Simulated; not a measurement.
## Strain response of YP

Level of theory: DFT PBEsol, scalar-relativistic, plane waves, PAW. Settings: 420 eV cutoff, 10×10×8 k-mesh, Gaussian smearing of 0.10 eV, no spin polarisation.

Reference structure (relaxed):

```yaml
crystal:
  lattice:
    - [2.80167, 2.80167, 0.00000]
    - [-2.80167, 2.80167, 0.00000]
    - [0.00000, 0.00000, 5.60334]
  atoms:
    - { symbol: Y, position: [0.50000, 0.50000, 0.00000] }
    - { symbol: Y, position: [0.00000, 0.00000, 0.50000] }
    - { symbol: P, position: [0.00000, 0.00000, 0.00000] }
    - { symbol: P, position: [0.50000, 0.50000, 0.50000] }
```

Deformation: biaxial strain in the a-b plane, with the length and tilt of c and the atoms relaxed, all within the symmetry that the strain leaves. Energies are extrapolated to zero smearing.

```tsv
strain (%)	ΔE (meV/atom)	a (Å)	b (Å)	c (Å)
-6.0	147.6	3.724	3.724	5.687
-4.0	61.3	3.804	3.804	5.659
-2.0	14.4	3.883	3.883	5.630
+0.0	0.0	3.962	3.962	5.603
+2.0	12.1	4.041	4.041	5.575
+4.0	45.6	4.121	4.121	5.549
+6.0	96.0	4.200	4.200	5.524
```

(1) What stiffness (1/V) d²E/dε² at zero strain does a cubic fit over all points give?

(2) How does the free axis c answer a small strain?

## Answers

(1) A cubic fit gives (1/V) d²E/dε² = 494 GPa at zero strain (twice the biaxial modulus).

(2) Between the innermost points its strain is -0.25 times the applied one.

Wall times with 4 atoms in the input, where recorded: PBEsol single point, 11 s; PBEsol cell relaxation (6 runs), 59 to 91 s each. They ran on one thread (processor not recorded). Launch command: `dft run input.yaml --threads 1 --pin off --max-ram 1331MiB --backend cpu --events-out ev --progress --plain --runs-dir out`. Each time covers all that its run computed. The program was a development build.
